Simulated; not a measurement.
TiNi: the effect of functional

The system is TiNi.

```xyz
2
Lattice="2.6988 0.0000 0.0000 0.0000 2.6988 0.0000 0.0000 0.0000 3.5330" Properties=species:S:1:pos:R:3 pbc="T T T"
Ni    0.0000    0.0000    0.0000
Ti    1.3494    1.3494    1.7665
```

The cell comes from a database or a generator and needn't be the stable form of this composition.

The cell isn't the ideal one: volume scaled by 0.96.

Alike in all runs:

| Quantity | Value |
| --- | --- |
| Program | unnamed code |
| Task | single point |
| Potentials or basis | all-electron LAPW, scalar-relativistic |
| Basis error allowed | 0.001 eV/atom |
| k mesh | 10 × 10 × 8 |
| Occupations | fermi-dirac, width 0.05 eV |
| Spin | collinear spin, ferromagnetic start |
| Starting moments | [1.0, 1.0] μB |

```csv
functional,cutoff,pressure (GPa),moment (μB)
LDA,276 eV (chosen from the basis error),-5.8,0.00
PBEsol,277 eV (chosen from the basis error),?,?
r2SCAN,277 eV (chosen from the basis error),4.1,0.47
```

**Question.** What does the run with functional PBEsol give?

**Answer.** Pressure 0.3 GPa; moment 0.00 μB.

Caveats: the starting moments weren't kept (some runs).

Runs at the PBE level aren't shown here.

Wall time of the runs with 2 atoms in the input: LDA single point, 24 s; PBEsol single point, 27 s; r2SCAN single point, 40 s. They ran on 2 threads of Arm Neoverse V2. Each time covers all that its run computed. The hosts were shared, and the program was a development build.
